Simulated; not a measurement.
The system is YN.

```
Y N
1.0
     0.00000    2.64799    2.64799
     2.64799    0.00000    2.64799
     2.64799    2.64799    0.00000
Y N
1 1
Direct
  0.00000 0.00000 0.00000
  0.25000 0.25000 0.25000
```

The cell comes from a database or a generator and needn't be the stable form of this composition.

| Item | Value |
| --- | --- |
| Program | unnamed code |
| Task | relaxation of cell and atoms |
| Functional | PBEsol |
| Dispersion | D3(BJ) |
| Potentials or basis | built-in PAW |
| Cutoff | 420 eV (not typed: the program's choice for these potentials) |
| k mesh | 9 × 9 × 9 |
| Occupations | fermi-dirac, width 0.05 eV |
| Spin | no spin polarisation |

At the start: volume 18.57 Å³/atom.

Where does the relaxation end?

It ends after 7 steps and the volume is 17.48 Å³/atom (-5.9 %); space group F-43m (No. 216, to 0.05 Å).

Step by step:
```
step  energy change (eV)  largest force (eV/Å)  volume (Å³)
   1              0.0000                0.0000        37.13
   2             -0.0381                0.0000        33.90
   3             -0.0500                0.0000        35.08
   4             -0.0502                0.0000        35.00
   5             -0.0476                0.0000        35.00
   6             -0.0477                0.0000        34.96
   7             -0.0476                0.0000        34.96
```

Final structure:
```yaml
crystal:
  lattice:
    - [0.00000, 2.59519, 2.59519]
    - [2.59519, 0.00000, 2.59519]
    - [2.59519, 2.59519, 0.00000]
  atoms:
    - { symbol: Y, position: [0.00000, 0.00000, 0.00000] }
    - { symbol: N, position: [0.25000, 0.25000, 0.25000] }
```

Caveat: the plane-wave basis is chosen anew once the cell has moved, so the energies of steps on either side of that aren't comparable; the PAW data sets come from PBE, with cores solved anew for the run's functional, which leaves a small shift of forces and pressure.

Time and hardware: the PBEsol+D3(BJ) cell relaxation behind this (2 atoms in its input) took 7.3 s on 2 threads of Arm Neoverse V2, with a peak memory of 0.31 GiB. Launch command: `dft run input.yaml --threads 2 --pin off --max-ram 5632MiB --backend cpu --events-out ev --progress --plain --runs-dir out`. The host was shared with other jobs. The program was a development build.
